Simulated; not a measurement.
**Re: from pressures at one cell to lattice constants**

```yaml
crystal:
  lattice:
    - [0.00000, 1.97500, 1.97500]
    - [1.97500, 0.00000, 1.97500]
    - [1.97500, 1.97500, 0.00000]
  atoms:
    - { symbol: Re, position: [0.00000, 0.00000, 0.00000] }
```

The conventional cell has a = 3.950 Å, b = 3.950 Å, c = 3.950 Å, α = 90.00°, β = 90.00°, γ = 90.00°. Re (atom 1) has 12 Re at 2.79 Å as nearest neighbours.

The cell comes from COD entry 1534939, which wasn't checked; take it as a given geometry.

No spin–orbit coupling, which matters for the heavy atoms here.

All-electron LAPW, scalar-relativistic.

Sampling and basis: a Γ-centred 14×14×14 k mesh, Fermi–Dirac smearing of 0.05 eV, basis error target 0.25 meV/atom, no spin polarisation.

With PBE, a Birch–Murnaghan fit over five volumes gives V0 = 15.00 Å³/atom, B0 = 359.5 GPa and B0′ = 4.44. At the listed cell (15.41 Å³/atom) the functionals give these pressures:

```csv
functional,P (GPa)
PBE,-9.00
LDA,-23.75
PBEsol,-18.39
r²SCAN,-15.22
```

Task: Taking the stiffness at this cell, B = B0 + B0′P = 319.5 GPa, to hold for all functionals, estimate each one's zero-pressure volume for this shape.

Result: Murnaghan's form from the cell, V0 = V (1 − B0′P/B)^(−1/B0′), gives LDA 14.45, PBEsol 14.64, r²SCAN 14.76 Å³/atom, against 15.00 for PBE; in length, LDA -1.2 %, PBEsol -0.8 %, r²SCAN -0.6 % from PBE. Each functional's own stiffness differs, by 20 to 30 % at times, and the shifts of volume are uncertain by as much.

Task: A second PBEsol run at V/V(cell) = 0.96 gives -4.81 GPa. Use both PBEsol points to improve its estimate.

Result: The mean modulus over that step is −ΔP/Δln V = 333 GPa. A Murnaghan curve with the same B0′ through both points has B0 = 385 GPa and V0 = 14.60 Å³/atom, which replaces the first estimate of 14.64.

Run times: 9 timed runs behind this took 18 to 32 s of wall time each (median 21 s), on one thread of AMD EPYC 7R43 (Zen 3), where recorded. Launch command of the longest: `dft run input.yaml --threads 1 --pin off --max-ram 2048MiB --backend cpu --events-out ev --progress --plain --runs-dir out`. Some hosts were shared with other jobs. The program was a development build.
